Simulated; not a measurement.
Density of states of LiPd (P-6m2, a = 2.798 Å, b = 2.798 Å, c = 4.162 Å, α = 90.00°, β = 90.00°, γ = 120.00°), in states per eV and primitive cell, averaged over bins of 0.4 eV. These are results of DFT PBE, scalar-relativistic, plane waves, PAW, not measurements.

Settings: cutoff 420 eV, Γ-centred mesh 18×18×10 on the computed 2-atom cell, Gaussian smearing of 0.10 eV; no spin polarisation.

The cell is relaxed at this level. The states (both spins) are summed by tetrahedra on a 27×27×15 mesh at the self-consistent density. Energies are bin centres; the table starts no lower than −8 eV and ends at 6 eV, or lower where the solved bands end.

It is a metal at this level.

| E − E_F (eV) | total | Pd 4d | Li 2s | Pd 4s |
| --- | --- | --- | --- | --- |
| -5.55 | 0.11 | 0.01 | 0.07 | 0.01 |
| -5.15 | 0.25 | 0.05 | 0.13 | 0.01 |
| -4.75 | 0.29 | 0.06 | 0.16 | 0.01 |
| -4.35 | 1.22 | 0.89 | 0.23 | 0.02 |
| -3.95 | 1.61 | 1.29 | 0.21 | 0.01 |
| -3.55 | 3.36 | 3.12 | 0.18 | 0.00 |
| -3.15 | 3.14 | 2.81 | 0.27 | 0.00 |
| -2.75 | 2.95 | 2.62 | 0.21 | 0.00 |
| -2.35 | 3.58 | 3.22 | 0.16 | 0.00 |
| -1.95 | 3.29 | 2.96 | 0.14 | 0.00 |
| -1.55 | 3.85 | 3.63 | 0.10 | 0.00 |
| -1.15 | 2.00 | 1.84 | 0.08 | 0.00 |
| -0.75 | 0.80 | 0.64 | 0.09 | 0.00 |
| -0.35 | 0.80 | 0.60 | 0.12 | 0.00 |
| 0.05 | 0.58 | 0.32 | 0.16 | 0.00 |
| 0.45 | 0.55 | 0.19 | 0.21 | 0.00 |
| 0.85 | 0.65 | 0.15 | 0.25 | 0.00 |
| 1.25 | 0.73 | 0.12 | 0.25 | 0.00 |
| 1.65 | 0.73 | 0.09 | 0.21 | 0.00 |
| 2.05 | 0.69 | 0.06 | 0.15 | 0.00 |
| 2.45 | 0.63 | 0.04 | 0.09 | 0.00 |
| 2.85 | 0.56 | 0.03 | 0.05 | 0.00 |
| 3.25 | 0.46 | 0.02 | 0.04 | 0.00 |
| 3.65 | 0.51 | 0.03 | 0.07 | 0.00 |
| 4.05 | 0.60 | 0.03 | 0.07 | 0.00 |
| 4.45 | 0.46 | 0.01 | 0.03 | 0.00 |
| 4.85 | 0.29 | 0.01 | 0.01 | 0.00 |
| 5.25 | 0.19 | 0.00 | 0.00 | 0.00 |
| 5.65 | 0.12 | 0.00 | 0.00 | 0.00 |

The columns after the total are the Löwdin projections on the occupied valence shells of the potentials. The rest of the total lies in shells that are empty in the free atom, which aren't projected, and between the atoms.

Run times: 3 timed runs behind this took 3.3 to 28 s of wall time each, on one thread (processor not recorded). Among them: PBE single point, 28 s. The program was a development build.
